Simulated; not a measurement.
SrZrN2: the gap against volume

SrZrN2, R-3m, a = 3.383 Å, c = 17.786 Å. The structure is a Materials Project entry; whether it is the stable form wasn't checked. The program: PBE, PAW, 420 eV, Γ-centred 12×12×12 mesh on 4 atoms, Gaussian smearing 0.01 eV; no spin polarisation. Shape and atoms are relaxed at each volume; x = ln(V/V0) with V0 = 14.694 Å³/atom. The gap is read at the mesh points alone.

```
      x gap y (eV)
-0.1278       0.090
-0.0943       0.156
-0.0619       0.213
-0.0305       0.263
 0.0000           ?
 0.0296       0.344
 0.0583       0.376
 0.0953       0.411
```

Question: Fit a straight line to the other rows, give the volume deformation potential of the gap and its pressure coefficient, and predict the missing gap. B0 = 150.7 GPa.

Answer: Means x = -0.01876, y = 0.26471; Σ(Δx)² = 0.04088, ΣΔxΔy = 0.05861; the slope is their ratio. y = 0.2916 + 1.434 x. The slope is the deformation potential a = dE_g/d ln V = 1.43 eV, and dE_g/dP = −a/B0 = -9.52 meV/GPa. With a term in x² added, the coefficient of x becomes 1.349, 6 % less, which shows how far this figure hangs on the form. At x = 0.0000 the fit asked for gives 0.292 eV. The run gave 0.307 eV, so the fit is 0.015 eV too low, within twice the rms miss on the fitted rows (0.012 eV): the form describes this series only roughly.

Semilocal functionals give gaps under the measured ones; changes of the gap mostly carry over better.

Cost: 8 runs of about 5 core-minutes in all, on Intel Xeon 6975P-C (Granite Rapids) (shared hosts).